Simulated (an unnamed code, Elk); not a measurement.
**Si: Fourier components of the all-electron density**

```
Si
1.0
     0.00000    2.71547    2.71547
     2.71547    0.00000    2.71547
     2.71547    2.71547    0.00000
Si
2
Direct
  0.50000 0.50000 0.50000
  0.75000 0.75000 0.75000
```

Atom numbers follow the list: Si1, Si2.

Conventional cell: a = 5.431 Å, b = 5.431 Å, c = 5.431 Å, α = 90.00°, β = 90.00°, γ = 90.00°. Si (atom 1) has 4 Si at 2.35 Å as nearest neighbours.

Structure: COD 9011998, as refined from experiment and not relaxed.

Level of theory: DFT, PBE, all-electron APW+lo, Dirac cores, scalar-relativistic bands in Elk 11.2.3 with local patches.

The runs use a Γ-centred 9×9×9 k mesh, Fermi–Dirac smearing of 0.0272 eV, R·Kmax = 8 on the mean sphere radius, lmax = 10, no spin polarisation; local orbitals for empty d or f shells were added to the species files; the unnamed code's LAPW agrees with Elk's plain run of this crystal within 0.15 eV in the gap (where the two part, Elk's levels and gaps are left out).

|F| is in electrons for the cell listed above (2 atoms), for atoms at rest (no thermal factor, no anomalous dispersion); h k l refer to that cell's reciprocal vectors, one member of each set of equal d and |F|.

| h k l | count | d (Å) | sin θ/λ (1/Å) | F modulus (e) |
| --- | --- | --- | --- | --- |
| 1 0 0 | 8 | 3.1356 | 0.159 | 15.17 |
| 1 0 1 | 6 | 2.7155 | 0.184 | 0.00 |
| 1 0 -1 | 12 | 1.9201 | 0.260 | 17.32 |
| 2 1 2 | 24 | 1.6375 | 0.305 | ? |
| 0 2 0 | 8 | 1.5678 | 0.319 | 0.34 |
| 2 0 2 | 6 | 1.3577 | 0.368 | 14.91 |
| 0 2 -1 | 24 | 1.2459 | 0.401 | ? |
| 2 -1 1 | 24 | 1.2144 | 0.412 | 0.00 |
| 3 2 3 | 24 | 1.1086 | 0.451 | 13.42 |
| 3 0 0 | 8 | 1.0452 | 0.478 | 9.08 |
| 1 -2 -2 | 24 | 1.0452 | 0.478 | 9.11 |
| 4 2 2 | 12 | 0.9601 | 0.521 | 12.09 |
| 1 2 -2 | 48 | 0.9180 | 0.545 | 8.22 |
| 3 3 4 | 24 | 0.9052 | 0.552 | 0.01 |
| 3 0 3 | 6 | 0.9052 | 0.552 | 0.00 |
| 1 3 4 | 24 | 0.8587 | 0.582 | 10.94 |
| 0 4 1 | 24 | 0.8282 | 0.604 | 7.47 |
| 4 2 4 | 24 | 0.8187 | 0.611 | ? |
| 0 0 4 | 8 | 0.7839 | 0.638 | 9.96 |
| 4 0 3 | 24 | 0.7605 | 0.657 | 6.81 |

(1) Fill in the row 0 2 -1.

(2) Fill in the row 4 2 4.

(3) Fill in the row 2 1 2.

(4) What is F(000)?

## Answers

(1) |F| = 10.23 e.

(2) |F| = 0.00 e.

(3) |F| = 11.36 e.

(4) The number of electrons in the cell, 28.

Wall-clock times with 2 atoms in the input: unnamed code, 7 s on one thread (processor not recorded). The unnamed code was a development build.
